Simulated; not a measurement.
Ti2O3: opening a crack plane

Ti2O3, P2_1/m, a = 5.061 Å, b = 2.953 Å, c = 7.315 Å, β = 101.6°. This isn't the usual stable structure of the compound. The program: PBEsol, PAW, 420 eV, Γ-centred 11×5×4 mesh on 20 atoms, Gaussian smearing 0.03 eV; no spin polarisation. One cut on (100) per cell of 20 atoms is opened rigidly by x, between planes of O and O+Ti that stand 1.07 Å apart; y is the energy per area (21.604 Å², 1 eV/Å² = 16.02 J/m²).

```tsv
x (Å)	y (J/m²)
0.00	0.000
0.25	0.380
0.50	1.186
1.00	2.900
1.50	4.082
2.00	?
3.00	5.204
4.50	5.385
6.00	5.448
```

Question: Fit the universal binding curve y = W[1 − (1 + x/l) e^(−x/l)] to the other rows, give the peak stress, and predict the missing value.

Answer: Least squares gives W = 5.41 J/m² and l = 0.559 Å. The stress dy/dx peaks at x = l with W/(e l) = 35.6 GPa, for rigid faces. At x = 2.00: x/l = 3.578, y = 4.718 J/m². The run gave 4.720 J/m², so the fit is 0.002 J/m² too low, within the rms miss on the fitted rows (0.031 J/m²).

Cost: 10 runs of about 12 core-minutes in all, on AMD EPYC 9R45 (Zen 5) (shared hosts).